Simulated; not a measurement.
A plane-wave DFT run (scalar-relativistic PAW potentials unless the input names others): input and command.

```yaml
crystal:
  lattice:
    - [2.692502966, 0.0, 0.0]
    - [0.0, 2.692502966, 0.0]
    - [0.0, 0.0, 3.1895962429]
  atoms:
    - { symbol: Zn, position: [0.5, 0.5, 0.5] }
    - { symbol: Ni, position: [0.0, 0.0, 0.0] }
basis:
  ecutwfc: 500
kpoints:
  mp_grid: { grid: [20, 20, 18] }
hamiltonian:
  xc: r2scan
scf:
  occupations: { method: fixed }
  max_iter: 100
output:
  forces: true
  eigenvalues: true
  stress: true
```

```bash
dft run input.yaml --threads 1 --pin off --max-ram 2560MiB --backend cpu --events-out ev --progress --plain --runs-dir out
```

Abridged log:
```
Pseudopotentials: kind: paw
Pseudopotential: Zn, paw, valence charge 12, recommended cutoff 500 eV (meta_gga)
Pseudopotential: Ni, paw, valence charge 18, recommended cutoff 500 eV (meta_gga)
Functional definition: r2SCAN
Crystal: 2 atoms, lattice volume = 23.123 Å³
Basis set: ecut = 500 eV, 575 PW (Γ), exchange–correlation on 80×80×96 points (64 copies of the dense FFT grid, shifted against one another)
Bands: 19, of which v1, the nominal top of the filled ones, is band 15 counted from 1 (14 counted from 0)
Symmetry: 16 space group operations
Space group: P4/mmm (ITA 123), of the structure as read, at distance tolerance 2.8e-5 Å
k-points: 660 of 7200
Initial density: superposition of atomic densities (neutral atoms: chi_scale 0, normalization atom), corrected by the library's trained network
Initial wavefunctions: pseudopotential atomic-orbital guess
Functional: x = r2scan, c = r2scan; τ floored in thin density (d = 2e-4 eV/Å³)
SCF iter   1: F=—  HF=-9170.961166 eV  |F-HF|=—  |Δ(HF+E_count)|=         —  Δρ=2.56e-2  dr2=6.32e-2  dr2_τ=3.82e-2  ethr=1.77e-3  ⟨swp⟩=4.9  Hψ=53776  notcnv=0  defer=1239
SCF iter   2: F=—  HF=-9171.038428 eV  |F-HF|=—  |Δ(HF+E_count)|=   7.73e-2  Δρ=2.98e-2  dr2=1.38e-1  dr2_τ=8.33e-4  ethr=2.11e-4  ⟨swp⟩=3.0  Hψ=28986  notcnv=0  defer=1300
SCF iter   3: F=—  HF=-9171.024590 eV  |F-HF|=—  |Δ(HF+E_count)|=   1.38e-2  Δρ=1.85e-2  dr2=5.20e-2  dr2_τ=2.90e-4  ethr=2.11e-4  ⟨swp⟩=3.1  Hψ=22648  notcnv=0  defer=1287
SCF iter   4: F=—  HF=-9171.018756 eV  |F-HF|=—  |Δ(HF+E_count)|=   5.83e-3  Δρ=5.74e-3  dr2=2.57e-3  dr2_τ=9.92e-5  ethr=1.73e-4  ⟨swp⟩=2.2  Hψ=19072  notcnv=0  defer=1306
SCF iter   5: F=—  HF=-9171.019396 eV  |F-HF|=—  |Δ(HF+E_count)|=   6.40e-4  Δρ=2.03e-3  dr2=4.91e-4  dr2_τ=8.21e-6  ethr=8.58e-6  ⟨swp⟩=2.4  Hψ=21872  notcnv=0  defer=1311
SCF iter   6: F=—  HF=-9171.019409 eV  |F-HF|=—  |Δ(HF+E_count)|=   1.32e-5  Δρ=7.47e-4  dr2=4.96e-5  dr2_τ=4.78e-7  ethr=1.64e-6  ⟨swp⟩=2.1  Hψ=15507  notcnv=0  defer=1292
SCF iter   7: F=—  HF=-9171.019418 eV  |F-HF|=—  |Δ(HF+E_count)|=   8.95e-6  Δρ=1.01e-3  dr2=8.45e-5  dr2_τ=1.19e-6  ethr=1.65e-7  ⟨swp⟩=2.6  Hψ=21327  notcnv=0  defer=57
SCF iter   8: F=—  HF=-9171.019409 eV  |F-HF|=—  |Δ(HF+E_count)|=   9.78e-6  Δρ=1.22e-4  dr2=1.43e-6  dr2_τ=1.96e-8  ethr=1.65e-7  ⟨swp⟩=1.3  Hψ=13065  notcnv=0  defer=34
SCF iter   9: F=—  HF=-9171.019408 eV  |F-HF|=—  |Δ(HF+E_count)|=   2.14e-7  Δρ=6.92e-5  dr2=2.52e-7  dr2_τ=4.39e-9  ethr=4.77e-9  ⟨swp⟩=1.4  Hψ=14400  notcnv=0  defer=34
SCF iter  10: F=-9171.019408 eV  HF=-9171.019408 eV  |F-HF|=2.75e-8  |Δ(HF+E_count)|=   5.28e-8  Δρ=3.30e-5  dr2=5.14e-8  dr2_τ=1.09e-9  ethr=3.33e-10  ⟨swp⟩=7.5  Hψ=66491  notcnv=0
SCF 1 converged in 10 iterations: F = -9171.019408 eV  dr2 = 5.14e-8
SCF converged after 10 iterations
Free energy (F): -9171.019408 eV
Harris-Foulkes:  -9171.019408 eV  (|F-HF|=2.75e-8)
Internal energy: -9171.019408 eV  (E = F + TS)
E sigma→0 (E₀):  -9171.019408 eV
Fermi energy:    21.307885 eV
--- Forces (eV/Å), atoms counted from 1 ---
  atom   1  Zn     0.00000000     0.00000000     0.00000000
  atom   2  Ni     0.00000000     0.00000000     0.00000000
--- Stress (GPa, compression-positive) ---
        6.155482       0.000000       0.000000
        0.000000       6.155482       0.000000
        0.000000       0.000000      -3.188131
  P = ⅓ Tr σ = 3.0409 GPa (30.409 kbar)
```

Question: Find the fault.

Answer: The fault is fixed occupations on a metal: they fill the same number of bands at every k-point, while the true filling differs from point to point (scf.occupations: {"method": "gaussian", "width": 0.1} → {"method": "fixed"}, the first being the value of the sound run). Setting it back cures it. The log, from which this was withheld above, says: «WARN: a fill by count may have filled part of one level: at k-index 652 the highest filled band, 15.801465 eV, and the lowest empty band, 15.801465 eV, stand 3.553e-15 eV apart, within the solve's uncertainty, 3.162e-4 eV. If they are one level, whatever splits it, however little, can move the result. A smearing (`scf.occupations.method` with a `width`) well over the split that the run's distortions make …» The run converged all the same, with an energy at zero smearing 224 meV/atom above the reference's, pressure 3.04 GPa, largest force 0.000 eV/Å, no gap on the mesh, so convergence alone doesn't show that an input is right. A reference run on usual settings, whose relaxation ended at this geometry, converged, and the end of its own relaxation has pressure 0.00 GPa, largest force 0.000 eV/Å, no gap on the mesh.

It took 43 s on 1 thread of Arm Neoverse V2, with other jobs on the host, peak memory 0.6 GiB.